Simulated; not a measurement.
# Molecular dynamics of BaPbO₃

Computed with an electronic-structure code (plane waves, PAW, 420 eV cutoff): PBE, scalar-relativistic, no spin polarisation, 3×3×3 k-mesh, Gaussian smearing of 0.05 eV. The datasets are the program's generated set soft_2.

The chain of runs began from a cell as deposited in COD, expanded in volume.

A 1×1×1 supercell of the relaxed crystal (10 atoms) starts from its ideal positions with Maxwell–Boltzmann velocities for 150 K; NVT with a Langevin thermostat, time step 3.0 fs.

```yaml
crystal:
  lattice:
    - [-3.059297528, 4.3263892158, 3.0993074743]
    - [3.059297528, -4.3263892158, 3.0993074743]
    - [3.059297528, 4.3263892158, -3.0993074743]
  atoms:
    - { symbol: Ba, position: [0.2421866599, 0.9921866599, 0.25] }
    - { symbol: Ba, position: [0.7578133401, 0.0078133401, 0.75] }
    - { symbol: Pb, position: [0.5, 0.5, 0.0] }
    - { symbol: Pb, position: [0.0, 0.5, 0.5] }
    - { symbol: O, position: [0.2061554481, 0.5, 0.2061554481] }
    - { symbol: O, position: [0.7938445519, 1.0, 0.2938445519] }
    - { symbol: O, position: [0.7938445519, 0.5, 0.7938445519] }
    - { symbol: O, position: [0.2061554481, 0.0, 0.7061554481] }
    - { symbol: O, position: [0.6746340927, 0.4246340927, 0.25] }
    - { symbol: O, position: [0.3253659073, 0.5753659073, 0.75] }
basis:
  ecutwfc: 420
  ecutrho_ratio: 4
kpoints:
  mp_grid: { grid: [3, 3, 3] }
hamiltonian:
  xc: pbe
scf:
  occupations: { method: gaussian, width: 0.05 }
output:
  forces: true
  stress: true
  eigenvalues: true
md:
  timestep: 3.0
  n_steps: 20
  ensemble: nvt_langevin
  temperature: 150
  initial_velocities: maxwell_boltzmann
  seed: 565317
```

Launched as:
```sh
dft run input.yaml --threads 8 --pin off --max-ram 12288MiB --backend cpu --events-out ev --progress --plain --runs-dir out
```

How do temperature, potential energy and pressure develop over the first steps?

Kinetic energy flows into the lattice: the temperature goes from 135 K to a minimum of 51 K at 27 fs and stands at 141 K after 60 fs, with the potential energy 11 meV/atom over the start. Starting from the bottom of their wells, the modes swing together and trade kinetic for potential energy, and the thermostat adds or takes energy besides: kinetic plus potential energy has changed by 11 meV/atom at the last step. On so few atoms its random kicks make the temperature jump from step to step. The run is far too short for thermal averages. The temperature counts 3N degrees of freedom, and the pressure holds the kinetic part.

```
t (fs)  T (K)  E_pot − E_pot(0) (meV/atom)  P (GPa)  rms shift (Å)
   0.0    135                          0.0     0.12          0.000
   6.0    120                          1.8     0.17          0.024
  12.0     84                          5.9     0.30          0.044
  18.0     55                          9.2     0.42          0.059
  24.0     56                          9.1     0.43          0.066
  30.0     59                          7.1     0.34          0.068
  36.0     98                          5.6     0.29          0.069
  42.0     94                          5.8     0.29          0.072
  48.0    122                          7.5     0.39          0.075
  54.0    131                          9.0     0.46          0.079
  60.0    141                         10.7     0.51          0.084
```

Positions (Å) and forces (eV/Å) at t = 42.0 fs:

```xyz
10
Lattice="-3.059 4.326 3.099 3.059 -4.326 3.099 3.059 4.326 -3.099" Properties=species:S:1:pos:R:3:forces:R:3 pbc="T T T"
Ba    3.081   -2.180    3.062    0.004    0.078   -0.081
Ba    0.005    6.516    0.069   -0.067   -0.115   -0.132
Pb   -0.001   -0.005    3.085    0.284    0.035    0.078
Pb    3.082    0.025    0.000   -0.197   -0.466   -0.035
O     1.503   -0.455    1.530    0.063    0.095    0.210
O     1.462    0.338    4.750    0.041   -0.045   -0.276
O     1.518    4.708    1.481   -0.243    0.068    0.274
O     1.511    3.909   -1.547    0.002    0.115   -0.097
O     0.054    2.151    2.594   -0.023    0.099    0.171
O     2.951    2.146    0.505    0.135    0.136   -0.111
```

No spin–orbit coupling, a notable omission for heavy elements. The k-mesh is coarse, so small energy differences aren't converged.

Run time: the run behind this (10 atoms in its input) took 90 s on 8 threads (processor not recorded). The program was a development build.
